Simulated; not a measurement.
# La: the effect of target pressure

The system is La.

```
La
1.0
     3.75000    0.00000    0.00000
    -1.87500    3.24760    0.00000
     0.00000    0.00000    6.07000
La
2
Cartesian
  1.8750 1.0825 4.5525
  0.0000 2.1651 1.5175
```

This isn't the form of La at room conditions, which is double hcp.

Alike in all runs:

```yaml
Program: an electronic-structure code
Task: relaxation of cell and atoms
Functional: PBEsol
Potentials_or_basis: built-in PAW
Cutoff: "420 eV (not typed: the program's choice for these potentials)"
k_mesh: 8 × 8 × 5
Occupations: fermi-dirac, width 0.05 eV
Spin: no spin polarisation
```

Each run relaxes the cell or the atoms first.

| target pressure | relaxed volume (Å³/atom) |
| --- | --- |
| 0 GPa | 34.77 |
| 2 GPa | 32.09 |
| 5 GPa | 29.34 |
| 10 GPa | 26.01 |
| 20 GPa | 22.72 |
| 30 GPa | ? |

Q: What does the run with target pressure 30 GPa give?

A: Relaxed volume 20.71 Å³/atom.

Worked out: A parabola through the other rows of the relaxed volume, of slope 0.542 Å³/atom per GPa there, extrapolates to 25.35 Å³/atom, against the run's 20.71.

Caveats: the plane-wave basis is chosen anew once the cell has moved, so the energies of steps on either side of that aren't comparable; the PAW data sets come from PBE, with cores solved anew for the run's functional, which leaves a small shift of forces and pressure; the volume moved by over 15 % (some runs).

Cost: 6 timed runs behind this (PBEsol cell relaxation; inputs of 2 atoms) needed 4.5 to 12 s of wall time each (median 8.7 s), on 2 threads of Arm Neoverse V2. Launch command: `dft run input.yaml --threads 2 --pin off --max-ram 5632MiB --backend cpu --events-out ev --progress --plain --runs-dir out`. The hosts were shared, so the times are rough. The program was a development build.
